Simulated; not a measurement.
## ZrCu5 under changes of volume

One of the cells (13.510 Å³/atom); the others are scaled copies at fixed shape and fractional positions:

```xyz
6
Lattice="0.0000 3.4350 3.4350 3.4350 0.0000 3.4350 3.4350 3.4350 0.0000" Properties=species:S:1:pos:R:3 pbc="T T T"
Zr    0.0000    0.0000    0.0000
Cu    2.5762    4.2938    4.2938
Cu    2.5762    2.5762    2.5762
Cu    4.2938    4.2938    2.5762
Cu    4.2938    2.5762    4.2938
Cu    5.1525    5.1525    5.1525
```

```yaml
Program: an electronic-structure code
Functional: PBE
Potentials_or_basis: built-in PAW
Cutoff: "420 eV (not typed: the program's choice for these potentials)"
k_mesh: 7 × 7 × 7
Occupations: fermi-dirac, width 0.05 eV
Spin: no spin polarisation
```

```tsv
volume (Å³/atom)	energy over the lowest point (meV/atom)	pressure (GPa)
12.700	35.56	12.4
12.970	18.00	8.5
13.240	6.64	5.0
13.510	?	?
13.780	0.00	-0.9
14.051	3.57	-3.4
14.321	11.11	-5.6
```

Problem. What does the run at 13.510 Å³/atom give?

Solution. Energy over the lowest point 0.85 meV/atom; pressure 1.9 GPa.

Worked out: A Birch-Murnaghan fit of order 3 (a polynomial in V^(-2/3)) to the other rows has its minimum at 13.69 Å³/atom with B0 = V·E''(V) = 138 GPa and B' = 4.7. It gives 0.84 meV/atom at 13.510 Å³/atom, against the run's 0.85, and -dE/dV = 1.9 GPa, against 1.9.

Energies are extrapolated to zero smearing.

Cost: 7 timed runs behind this (PBE single point; inputs of 6 atoms) took 1.6 to 2.1 s of wall time each (median 1.6 s), on 2 threads of AMD EPYC 9B45 (Zen 5). Launch command: `dft run input.yaml --threads 2 --pin off --max-ram 5120MiB --backend cpu --events-out ev --progress --plain --runs-dir out`. The hosts were shared with other jobs. The program was a development build.
